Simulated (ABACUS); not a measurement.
Crystal: HfS.

```xyz
2
Lattice="3.3852 0.0000 0.0000 -1.6926 2.9317 0.0000 0.0000 0.0000 3.4292" Properties=species:S:1:pos:R:3 pbc="T T T"
Hf    0.0000    0.0000    0.0000
S     1.6926    0.9772    1.7146
```

The cell comes from a database or a generator and needn't be the stable form of this composition.

```yaml
Program: ABACUS 3.10.1
Task: single point
Functional: PBE
Potentials_or_basis: PseudoDojo NC SR 0.4.1 PBE standard
Cutoff: 789 eV
Density_cutoff: 3157 eV
Basis: plane waves
k_mesh: 9 × 9 × 8
Occupations: fermi-dirac, width 0.05 eV
Spin: no spin polarisation
```

On this cell: pressure 2.3 GPa; largest force under 0.003 eV/Å; band gap on the k mesh none (metal or under the smearing width).

The same run follows on a disturbed copy (atoms moved at random, drawn with an rms of 0.05 Å):

```
CELL_PARAMETERS angstrom
3.38520 0.00000 0.00000
-1.69260 2.93167 0.00000
0.00000 0.00000 3.42924
ATOMIC_POSITIONS crystal
Hf 0.99464 0.00236 0.00600
S 0.66483 0.33717 0.51392
```

Question: What does the disturbed cell give?

Answer: The energy (extrapolated to zero smearing) moves by +2.0 meV/atom; pressure 2.3 GPa; largest force 0.273 eV/Å; band gap on the k mesh none (metal or under the smearing width).

Forces on the atoms (eV/Å):
```
Hf   0.093  0.042  0.253
S   -0.093 -0.042 -0.253
```

Stress tensor (GPa, compression positive):
```
 1.95 -0.22  0.05
-0.22  2.16  0.02
 0.05  0.02  2.90
```

Cost: of two timed runs behind this (PBE single point; inputs of 2 atoms), the shorter took 6.1 s of wall time and the longer 18 s, on 4 MPI ranks of AMD EPYC 7B13 (Zen 3). Launch command: `OMP_NUM_THREADS=1 mpirun -np 4 abacus > log`. The hosts were shared, so the times are rough.
